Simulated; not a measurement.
# ZnNi: zone-centre modes under pressure

ZnNi, P4/mmm, a = 2.664 Å, c = 3.236 Å. The structure is a COD entry; whether it is the stable form wasn't checked. The program: PBEsol, PAW, 420 eV, Γ-centred 16×16×14 mesh on 2 atoms, Fermi-Dirac smearing 0.15 eV; no spin polarisation. Cell and atoms are relaxed at each pressure with the symmetry kept; optical modes at Γ by linear response, in cm⁻¹, matched by rank (the highest 2 distinct ones).

```
P (GPa) V (Å³/atom)     ω1     ω2
      0       11.483  222.8  266.4
      8       11.007      ?      ?
     25       10.272  275.4  334.4
```

Get each mode's Grüneisen parameter γ = −d ln ω/d ln V from the other rows and predict the missing frequencies.

ln(V/V0) = 0.0000, -0.0423, -0.1114; a line through ln(ω/ω0) of the 2 known rows gives ω1: γ = 1.903, predicted 241.5, computed 242.2; ω2: γ = 2.041, predicted 290.4, computed 291.5. The worst miss is 0.4 %, or 4 % of the shift under pressure, so a constant γ serves at that level. In a metal these frequencies hang on the mesh and smearing.

Spin polarisation was left out, and a magnetic state may lie lower.

Time and hardware: 3 timed runs behind this (PBEsol phonon) took 1.8 to 2.2 min of wall time each, on one thread of Arm Neoverse V2. Launch command: `dft run input.yaml --threads 1 --pin off --max-ram 3072MiB --backend cpu --events-out ev --progress --plain --runs-dir out`. The hosts were shared, and the program was a development build.
